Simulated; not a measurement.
**Gd2Mo2C3**

Level of theory: DFT, PBE, scalar-relativistic, collinear spin; plane waves to 420 eV with PAW datasets, 10×10×6 k-mesh, Gaussian smearing of 0.05 eV. The datasets are the program's generated set soft_2.

```cif
data_structure
_symmetry_space_group_name_H-M 'P 1'
_symmetry_Int_Tables_number 1
_cell_length_a 6.1768
_cell_length_b 6.1768
_cell_length_c 5.7758
_cell_angle_alpha 112.434
_cell_angle_beta 112.434
_cell_angle_gamma 31.629
_cell_volume 106.08
loop_
_atom_site_label
_atom_site_type_symbol
_atom_site_fract_x
_atom_site_fract_y
_atom_site_fract_z
_atom_site_occupancy
Gd1 Gd 0.39131 0.39131 0.17953 1
Gd2 Gd 0.60869 0.60869 0.82047 1
Mo1 Mo 0.15841 0.15841 0.32462 1
Mo2 Mo 0.84159 0.84159 0.67538 1
C1 C 0.24968 0.24968 0.73099 1
C2 C 0.75032 0.75032 0.26901 1
C3 C 0.00000 0.00000 0.00000 1
```

The chain of runs began from a measured cell (COD), expanded in volume.

The geometry is fixed. Moments are started on Gd in several ways. Signs follow the order of those atoms.

The starts:
- ferromagnetic
- no spin polarisation
- antiferromagnetic in the cell, signs +-

Q: Which start ends lowest?

A: Lowest: ferromagnetic, though «antiferromagnetic in the cell, signs +-» lies within 1.0 meV/atom, too near to part.

| start | largest typed moment (μB) | ΔE (meV/atom) | gap on the mesh (eV) | P (GPa) | final spin moments (μB) |
| --- | --- | --- | --- | --- | --- |
| ferromagnetic | 7.00 | 0.0 | metal | 0.0 | Gd 6.85 |
| no spin polarisation | 0.00 | 2152.1 | metal | -3.9 | none |
| antiferromagnetic in the cell, signs +- | 7.00 | 1.0 | metal | 0.0 | Gd 6.85, -6.85 |

One antiparallel order alone stands against the parallel one, so the ranking is far from complete.

The atoms aren't at rest in: no spin polarisation (forces up to 0.22 eV/Å), so relaxing would lower that row.

The row without spin polarisation prices the pairing of the open shell's electrons, not a magnetic ordering energy.

Only orders that fit these small cells were tried, so the real crystal's order may be another.

Without a U the 4f levels of Gd lie too near the Fermi level, so their share of the states there, and what hangs on it, is overstated. These numbers lack spin–orbit coupling. Site moments are of spin, integrated over atomic spheres.

Run times: 5 of the runs behind this (inputs of 7 atoms) needed 18 s to 1.8 min of wall time each (median 44 s), on 4 threads of Intel Xeon Platinum 8559C (Emerald Rapids). Of these: PBE single point (3 runs), 18 to 44 s each; PBE cell relaxation, 1.8 min. Launch command: `dft run input.yaml --threads 4 --pin off --max-ram 8192MiB --backend cpu --events-out ev --progress --plain --runs-dir out`. The times give a sense of scale, and aren't a controlled comparison. The hosts were shared, so the times are rough. The program was a development build.
